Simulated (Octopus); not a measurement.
The system is Li2S.

```
CELL_PARAMETERS angstrom
0.00000 2.84450 2.84450
2.84450 0.00000 2.84450
2.84450 2.84450 0.00000
ATOMIC_POSITIONS crystal
S 0.00000 0.00000 0.00000
Li 0.75000 0.75000 0.75000
Li 0.25000 0.25000 0.25000
```

| Quantity | Value |
| --- | --- |
| Program | Octopus 16.4 |
| Task | single point |
| Functional | PBEsol |
| Potentials or basis | pseudodojo_pbesol (PseudoDojo 0.4, PBEsol) |
| Grid spacing | 0.139 Å |
| k mesh | 8 × 8 × 8 |
| Occupations | fermi-dirac, width 0.05 eV |
| Spin | no spin polarisation |

On this cell: largest force zero by symmetry; band gap on the k mesh 3.22 eV, indirect (least direct gap 4.12 eV).

The same run follows on a disturbed copy (atoms moved at random, drawn with an rms of 0.05 Å):

```
S Li
1.0
     0.00000    2.84450    2.84450
     2.84450    0.00000    2.84450
     2.84450    2.84450    0.00000
S Li
1 2
Direct
  0.00031 0.99598 0.01572
  0.73735 0.74867 0.74925
  0.24848 0.25826 0.24479
```

Q: What does the disturbed cell give?

A: The energy moves by +5.1 meV/atom; largest force 0.285 eV/Å; band gap on the k mesh 3.17 eV, indirect (least direct gap 4.07 eV).

Forces on the atoms (eV/Å):
```
S   -0.094 -0.269  0.012
Li   0.072  0.168  0.087
Li   0.021  0.101 -0.099
```

A k mesh can miss the band edges.

Timing: of two timed runs behind this (PBEsol single point; inputs of 3 atoms), the shorter took 2.3 min of wall time and the longer 21 min, on one thread of Intel Xeon 6975P-C (Granite Rapids). Launch command: `OMP_NUM_THREADS=1 octopus > out.log`. The hosts were shared with other jobs.
